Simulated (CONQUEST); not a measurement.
TaS2 under changes of volume

One of the cells (18.984 Å³/atom); the others are scaled copies at fixed shape and fractional positions:

```
Ta S
1.0
     3.35000    0.00000    0.00000
     0.00000    5.80237    0.00000
     0.00000    0.00000    5.86000
Ta S
2 4
Direct
  0.00000 0.00000 0.00000
  0.50000 0.50000 0.00000
  0.00000 0.33333 0.25000
  0.50000 0.83333 0.25000
  0.00000 0.66667 0.75000
  0.50000 0.16667 0.75000
```

| Item | Value |
| --- | --- |
| Program | CONQUEST 1.3 |
| Functional | LDA |
| Potentials or basis | PseudoDojo NC LDA, DZP, grid of 32 × 60 × 60 points |
| k mesh | 8 × 5 × 5 |
| Occupations | fermi-dirac, width 0.05 eV |
| Spin | no spin polarisation |

```csv
volume (Å³/atom),energy over the lowest point (meV/atom),pressure (GPa),largest force (eV/Å)
17.845,51.15,12.7,2.122
18.225,26.04,8.6,1.688
18.605,?,?,?
18.984,1.28,2.1,0.928
19.364,0.00,-0.9,0.597
19.744,5.26,-3.5,0.275
20.123,16.27,-5.7,0.014
```

Problem. What does the run at 18.605 Å³/atom give?

Solution. Energy over the lowest point 9.90 meV/atom; pressure 5.2 GPa; largest force 1.294 eV/Å.

Worked out: A Birch-Murnaghan fit of order 3 (a polynomial in V^(-2/3)) to the other rows has its minimum at 19.24 Å³/atom with B0 = V·E''(V) = 143 GPa and B' = 4.1 at fixed shape and positions, which overstates the stiffness. It gives 9.69 meV/atom at 18.605 Å³/atom, against the run's 9.90, and -dE/dV = 5.2 GPa, against 5.2.

Energies are extrapolated to zero smearing.

Caveats: the basis of atomic orbitals isn't converged, which shifts pressures, moduli and gaps; forces of over 1 eV/Å show positions far from the minimum, so gaps and moduli don't describe the material at rest (some runs).

Run times: 7 timed runs behind this (LDA equation of state) took 71 to 90 s of wall time each (median 80 s), on one thread of Intel Xeon Platinum 8559C (Emerald Rapids). Launch command: `Conquest`. The hosts were shared with other jobs.
